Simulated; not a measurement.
# CdTe (F-43m): notebook, part 2 of 3

Earlier steps stand in the parts before.

### Step 4. Band structure, r2SCAN

The input, input.yaml:

```yaml
crystal:
  lattice:
    - [0.0, 3.205, 3.205]
    - [3.205, 0.0, 3.205]
    - [3.205, 3.205, 0.0]
  atoms:
    - { symbol: Te, position: [0.75, 0.75, 0.75] }
    - { symbol: Cd, position: [0.0, 0.0, 0.0] }
hamiltonian:
  xc: r2scan
  pseudopotentials: { kind: paw }
kpoints:
  mp_grid: { grid: [7, 7, 7] }
  band_path:
    path:
      - [[0.0, 0.0, 0.0], [0.5, 0.0, 0.5], [0.5, 0.25, 0.75], [0.375, 0.375, 0.75], [0.0, 0.0, 0.0], [0.5, 0.5, 0.5], [0.625, 0.25, 0.625], [0.5, 0.25, 0.75], [0.5, 0.5, 0.5], [0.375, 0.375, 0.75]]
      - [[0.625, 0.25, 0.625], [0.5, 0.0, 0.5]]
    npoints: 14
scf:
  occupations: { method: fermi_dirac, width: 0.05 }
  n_extra_bands: 6
output:
  forces: true
  stress: true
  eigenvalues: true
  fatbands: true
```

Potentials or basis: built-in PAW.

Command:

```sh
dft run input.yaml --threads 2 --pin off --max-ram 5632MiB --backend cpu --events-out ev --progress --plain --runs-dir out
```

Output:

```text
Warning: RAYON_NUM_THREADS=2 ignored (pool sized by the plan → 2); use --threads N
scf.n_extra_bands = 6 over 18 filled bands (N_el = 36.0): the run solves 24 bands
Engine: dft, x86_64-unknown-linux-gnu
Pseudopotentials: kind: paw
Pseudopotential: Te, paw, valence charge 16, recommended cutoff 500 eV (meta_gga), Te.paw
Pseudopotential: Cd, paw, valence charge 20, recommended cutoff 500 eV (meta_gga), Cd.paw
Functional definition: r2SCAN
  parameter k0 = 0.174
  parameter k1 = 0.065
  parameter a1 = 4.9479
  exchange = r2scan_x(k0 = k0, k1 = k1, a1 = a1)
  correlation = r2scan_c
Crystal: 2 atoms, lattice volume = 65.844 Å³
Basis set: ecut = 500 eV, 1687 PW (Γ), exchange–correlation on 144×144×144 points (64 copies of the dense FFT grid, shifted against one another)
Bands: 24, of which v1, the nominal top of the filled ones, is band 18 counted from 1 (17 counted from 0)
Symmetry: 24 space group operations
Space group: F-43m (ITA 216), of the structure as read, at distance tolerance 4.0e-5 Å
k-points: 20 of 343 (time reversal used)
Non-local potential: Te, projectors of the file, l = 0: 2, l = 1: 2, l = 2: 2, l = 3: 2
Non-local potential: Cd, projectors of the file, l = 0: 3, l = 1: 2, l = 2: 2, l = 3: 1
PAW form: soft (Blöchl's): semilocal exchange-correlation on the pseudo side does not see the compensation charge
PAW frozen core: Te, regenerated for the run's functional (the file was generated under x = pbe(κ = 0.804, μ = 0.2195149727645171), c = pbe(β = 0.06672455060314922))
PAW frozen core: Cd, regenerated for the run's functional (the file was generated under x = pbe(κ = 0.804, μ = 0.2195149727645171), c = pbe(β = 0.06672455060314922))
PAW one-centre angular grid: Te, 590 points (default); XC on 160 Gauss nodes
PAW one-centre angular grid: Cd, 590 points (default); XC on 160 Gauss nodes
Initial density: superposition of atomic densities (neutral atoms: chi_scale 0, normalization atom), corrected by the library's trained network
Initial wavefunctions: pseudopotential atomic-orbital guess
Functional: x = r2scan, c = r2scan; τ floored in thin density (d = 2e-4 eV/Å³)
SCF iter   1: F=—  HF=-15264.087069 eV  |F-HF|=—  |Δ(HF+E_count)|=         —  Δρ=4.51e-3  dr2=8.37e-3  dr2_τ=1.09e-2  ethr=1.77e-3  ⟨swp⟩=6.1  Hψ=2324  notcnv=0  defer=1
preconditioner: auto → none  [insulator: Δε(μ)=1.338 eV  Ē_g=13.641 eV  σ=0.050 eV  W_gap=1.00  n_scr=14 (ndim 8)  ℏωp=19.4 eV  f_vac=0.180  D(μ)=0.00/eV (n_scr^D=0)  ε∞_Penn≈3.0]
SCF iter   2: F=—  HF=-15264.094440 eV  |F-HF|=—  |Δ(HF+E_count)|=   7.37e-3  Δρ=2.30e-3  dr2=1.47e-3  dr2_τ=3.26e-4  ethr=2.33e-5  ⟨swp⟩=2.5  Hψ=990  notcnv=0  defer=31
SCF iter   3: F=—  HF=-15264.095003 eV  |F-HF|=—  |Δ(HF+E_count)|=   5.63e-4  Δρ=1.09e-3  dr2=3.51e-4  dr2_τ=4.83e-5  ethr=4.09e-6  ⟨swp⟩=2.0  Hψ=602  notcnv=0  defer=31
SCF iter   4: F=—  HF=-15264.095216 eV  |F-HF|=—  |Δ(HF+E_count)|=   2.13e-4  Δρ=1.04e-4  dr2=6.87e-6  dr2_τ=3.05e-7  ethr=9.75e-7  ⟨swp⟩=2.0  Hψ=809  notcnv=0  defer=31
SCF iter   5: F=—  HF=-15264.095220 eV  |F-HF|=—  |Δ(HF+E_count)|=   4.72e-6  Δρ=3.06e-5  dr2=2.38e-7  dr2_τ=2.39e-8  ethr=1.91e-8  ⟨swp⟩=2.0  Hψ=729  notcnv=0  defer=31
SCF iter   6: F=-15264.095221 eV  HF=-15264.095221 eV  |F-HF|=6.97e-9  |Δ(HF+E_count)|=   2.19e-7  Δρ=4.72e-6  dr2=5.45e-9  dr2_τ=8.82e-10  ethr=2.78e-10  ⟨swp⟩=9.4  Hψ=2351  notcnv=0
SCF 1 converged in 6 iterations: F = -15264.095221 eV  dr2 = 5.45e-9
NSCF: frozen V_eff on 142 k-points
SCF converged after 6 iterations
Free energy (F): -15264.095221 eV
Harris-Foulkes:  -15264.095221 eV  (|F-HF|=6.97e-9)
Internal energy: -15264.095221 eV  (E = F + TS)
E sigma→0 (E₀):  -15264.095221 eV
Entropy (-TS):   -0.000000 eV (-0.000 meV/atom)
Fermi energy:    8.414665 eV
--- Per-component energies (eV) ---
  E_band       = -813.383036
  E_kinetic    = 686.731353
  E_local      = -5349.284340  (includes V_loc(G=0)·N_el)
  E_nonlocal   = -275.763350
  E_hartree    = 2706.093318
  E_xc         = -284.100397
  E_vxc        = -358.519851  (∫ρ·V_xc dr)
  E_paw        = -8792.746557  (= ΣΔE_a)
  E_vpaw       = -952.988302  (= ΣTr[D̂ρ^β])
  E_aug_tail   = -0.000031  (compensation charges beyond the density's cutoff)
  E_vtau       = 24.254425  (kinetic-family band-sum trace: ∫τ·v_τ [+ j·A + Jᵃ·Aᵃ] dr)
  E_ewald      = -3954.745301
  E_core_change = -0.279915  (= ΣΔE_core)
  E_smearing   = -0.000000  (= −TS)
  E_closure    = 0.000000  (closes the sum)
  Σ components = -15264.095221   (vs F -15264.095221, Δ=0.00e0)
--- Forces (eV/Å), atoms counted from 1 ---
  atom   1  Te     0.00000000    -0.00000000    -0.00000000
  atom   2  Cd    -0.00000000     0.00000000     0.00000000
  max |Σ_I F_I| component: 1.13e-16 eV/Å
--- Stress (GPa, compression-positive) ---
        3.232010       0.000000      -0.000000
        0.000000       3.232010       0.000000
       -0.000000       0.000000       3.232010
  P = ⅓ Tr σ = 3.2320 GPa (32.320 kbar)
--- Band table (eV; the first three rows and the last of 20) ---
  k-point 0: bands = ["-97.3310", "-57.4829", "-57.4829", "-57.4829", "-29.1605", "-29.1605", "-29.1605", "-29.1476", "-29.1476", "-4.0335", "-1.0194", "-1.0194", "-1.0194", "-0.7122", "-0.7122", "7.6904", "7.6904", "7.6904", "9.0773", "12.7180", "12.7180", "12.7180", "15.6786", "17.6980"]
  k-point 1: bands = ["-97.3310", "-57.4830", "-57.4829", "-57.4829", "-29.1605", "-29.1604", "-29.1604", "-29.1475", "-29.1475", "-3.9500", "-1.0030", "-1.0030", "-0.9512", "-0.7133", "-0.7133", "6.2804", "7.5022", "7.5022", "9.9725", "12.7444", "13.0019", "13.0019", "16.5866", "16.7806"]
  k-point 2: bands = ["-97.3309", "-57.4830", "-57.4830", "-57.4830", "-29.1605", "-29.1602", "-29.1602", "-29.1475", "-29.1475", "-3.7624", "-0.9695", "-0.9695", "-0.7168", "-0.7113", "-0.7113", "4.4640", "7.1381", "7.1381", "10.1549", "13.3347", "13.3347", "13.9421", "16.3000", "16.8146"]
  k-point 19: bands = ["-97.3309", "-57.4830", "-57.4830", "-57.4830", "-29.1606", "-29.1602", "-29.1597", "-29.1475", "-29.1471", "-3.4739", "-0.8837", "-0.8688", "-0.7479", "-0.7089", "-0.0733", "3.3271", "4.9712", "5.7215", "11.7697", "12.8983", "14.1360", "14.9034", "17.3132", "18.5766"]
```

Run time: 13 s. Hardware: 2 threads of Intel Xeon at 2.70GHz, shared host; peak memory 0.57 GiB.

What came out:

```
Free energy             : -15264.0952 eV
Pressure                : 3.2 GPa
Band gap on the k mesh  : 1.39 eV, direct
Band gap along the path : 1.39 eV, direct
```

Levels at the corners of the path, in eV from the valence-band top:
```csv
point,band 16,band 17,band 18,band 19,band 20,band 21
Γ,0.00,0.00,0.00,1.39,5.03,5.03
X,-4.51,-2.02,-2.02,2.82,2.99,9.64
W,-4.37,-2.52,-2.38,4.79,4.94,6.14
K,-4.40,-2.77,-1.67,3.21,4.93,7.93
Γ,0.00,0.00,0.00,1.39,5.03,5.03
L,-4.68,-0.84,-0.84,2.28,5.59,5.59
U,-4.40,-2.77,-1.67,3.21,4.93,7.93
W,-4.37,-2.52,-2.38,4.79,4.94,6.14
L,-4.68,-0.84,-0.84,2.28,5.59,5.59
K,-4.40,-2.77,-1.67,3.21,4.93,7.93
U,-4.40,-2.77,-1.67,3.21,4.93,7.93
X,-4.51,-2.02,-2.02,2.82,2.99,9.64
```

Caveat: spin-orbit coupling is left out, which moves the levels of the heavy elements; the PAW data sets come from PBE, with cores solved anew for the run's functional, which leaves a small shift of forces and pressure.

(Part 2 of 3 ends here.)
